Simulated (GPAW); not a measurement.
The system is HfTe2.

```
Hf Te
1.0
     3.99240    0.00000    0.00000
    -1.99620    3.45752    0.00000
     0.00000    0.00000    7.03236
Hf Te
1 2
Direct
  0.00000 0.00000 0.00000
  0.66667 0.33333 0.75270
  0.33333 0.66667 0.24730
```

The cell is a database's computed one.

| Quantity | Value |
| --- | --- |
| Program | GPAW 26.7.0 |
| Task | relaxation of cell and atoms |
| Functional | PBE |
| Dispersion | D4 |
| Potentials or basis | GPAW PAW data sets (gpaw-data 1.2.1) |
| Cutoff | 600 eV |
| Basis | pw |
| k mesh | 8 × 8 × 4 |
| Occupations | fermi-dirac, width 0.05 eV |
| Spin | no spin polarisation |

At the start: pressure -1.3 GPa; volume 32.36 Å³/atom.

**Question.** Where does the relaxation end?

**Answer.** Over 10 steps the energy falls by 24.7 meV/atom and the volume is 29.00 Å³/atom (-10.4 %); space group P-3m1 (No. 164, to 0.05 Å).

Step by step:
| step | energy change (eV) | largest force (eV/Å) | pressure (GPa) | volume (Å³) |
| --- | --- | --- | --- | --- |
| 1 | 0.0000 | 0.2024 | -1.26 | 97.07 |
| 2 | -0.0043 | 0.2085 | -1.15 | 96.72 |
| 3 | -0.0383 | 0.2565 | 0.56 | 91.17 |
| 4 | -0.0405 | 0.2138 | 0.44 | 90.95 |
| 5 | -0.0472 | 0.0120 | -0.32 | 90.16 |
| 6 | -0.0486 | 0.0451 | -0.44 | 89.99 |
| 7 | -0.0581 | 0.1831 | -0.90 | 88.74 |
| 8 | -0.0664 | 0.2362 | -0.95 | 87.42 |
| 9 | -0.0719 | 0.1433 | -0.59 | 87.06 |
| 10 | -0.0741 | 0.0007 | -0.06 | 86.99 |

Final structure:
```
Hf Te
1.0
     3.90568   -0.00002   -0.00001
    -1.95285    3.38241    0.00001
    -0.00001    0.00001    6.58475
Hf Te
1 2
Cartesian
  0.0000 0.0000 0.0000
  1.9528 1.1275 4.8027
  0.0000 2.2549 1.7820
```

Caveat: the real-space grid changes only in steps as the cell moves.

Cost: the PBE+D4 cell relaxation behind this (3 atoms in its input) took 15 min of wall time on one thread of Arm Neoverse V1. The host was shared, so the time is rough.
